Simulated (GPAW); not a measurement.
Crystal: PtS2.

```
Pt S
1.0
     3.54320    0.00000    0.00000
    -1.77160    3.06850    0.00000
     0.00000    0.00000    5.03880
Pt S
1 2
Direct
  0.00000 0.00000 0.00000
  0.66667 0.33333 0.77300
  0.33333 0.66667 0.22700
```

- Program: GPAW 26.7.0
- Task: relaxation of cell and atoms
- Functional: revPBE
- Potentials or basis: the program's PAW data sets (release 1.2.1) made for this functional
- Cutoff: 600 eV
- Basis: pw
- k mesh: 9 × 9 × 5
- Occupations: fermi-dirac, width 0.05 eV
- Spin: no spin polarisation

At the start: pressure 14.0 GPa; volume 18.26 Å³/atom.

Where does the relaxation end?

Over 17 steps the energy falls by 122.8 meV/atom and the volume is 28.03 Å³/atom (+53.5 %); space group P-3m1 (No. 164, to 0.05 Å).

Step by step:
```csv
step,energy change (eV),largest force (eV/Å),pressure (GPa),volume (Å³)
1,0.0000,1.3641,13.97,54.78
2,-0.1295,0.7455,8.46,56.04
3,-0.2093,0.0556,1.56,58.04
4,-0.2122,0.1476,0.73,58.40
5,-0.2155,0.2124,0.05,58.84
6,-0.2244,0.2952,-1.05,59.95
7,-0.2418,0.3340,-2.20,62.16
8,-0.2717,0.2195,-2.69,66.24
9,-0.2945,0.0871,-1.75,70.60
10,-0.3029,0.1960,-1.02,71.13
11,-0.3228,0.3631,0.90,70.88
12,-0.3344,0.3268,1.47,70.83
13,-0.3501,0.1612,1.35,72.63
14,-0.3593,0.0406,0.75,75.75
15,-0.3657,0.0160,0.29,79.84
16,-0.3678,0.0169,0.09,82.64
17,-0.3684,0.0036,0.00,84.08
```

Final structure:
```
Pt S
1.0
     3.59644    0.00000    0.00000
    -1.79822    3.11461    0.00000
     0.00000    0.00000    7.50634
Pt S
1 2
Direct
  0.00000 0.00000 0.00000
  0.66667 0.33333 0.83587
  0.33333 0.66667 0.16413
```

Caveat: the real-space grid changes only in steps as the cell moves; the volume moved by over 15 % at a fixed basis, so the end points are rough; this functional lacks dispersion, which binds the layers, so the pressure and a relaxed spacing across them are unreliable, and here the layers came unbound; the volume moved by +53 % from the deposited cell, more than functionals usually miss.

The revPBE cell relaxation behind this (3 atoms in its input) needed 18 min of wall time on one thread of Arm Neoverse V1. The host was shared, so the time is rough.
